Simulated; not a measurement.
A run of the program is set up as follows.

Contents of input.yaml:

```yaml
crystal:
  lattice:
    - [3.053, 0.0, 0.0]
    - [0.0, 3.053, 0.0]
    - [0.0, 0.0, 3.389]
  atoms:
    - { symbol: Ta, position: [0.5, 0.5, 0.5] }
    - { symbol: Ru, position: [0.0, 0.0, 0.0] }
hamiltonian:
  xc: pbesol
  pseudopotentials: { kind: paw_fr }
  hubbard:
    sites:
      - { species: Ru, l: d, u_eff: 6.0 }
      - { species: Ta, l: d, u_eff: 3.5 }
magnetization:
  noncollinear: true
  spin_orbit: true
kpoints:
  mp_grid: { grid: [9, 9, 8] }
scf:
  occupations: { method: fermi_dirac, width: 0.05 }
  algorithm: direct_min
output:
  forces: true
  stress: true
  eigenvalues: true
```

Potentials or basis: built-in PAW.

Run with:

```bash
$ dft run input.yaml --threads 1 --pin off --max-ram 2560MiB --backend cpu --events-out ev --progress --plain --runs-dir out
```

(1) What does it give for the band gap on the k mesh?

(2) Predict the pressure.

Results:

(1) none (metal or under the smearing width).

(2) -1.2 GPa.

Caveat: U without spin polarisation on a metal has little footing; the PAW data sets come from PBE, with cores solved anew for the run's functional, which leaves a small shift of forces and pressure; the U is typed as a test and isn't derived for this compound.

Timing: the PBEsol+U single point with spin-orbit coupling behind this (2 atoms in its input) took 94 s of wall time on one thread of Arm Neoverse V1, with a peak memory of 0.88 GiB. The host was shared, so the time is rough. The program was a development build.
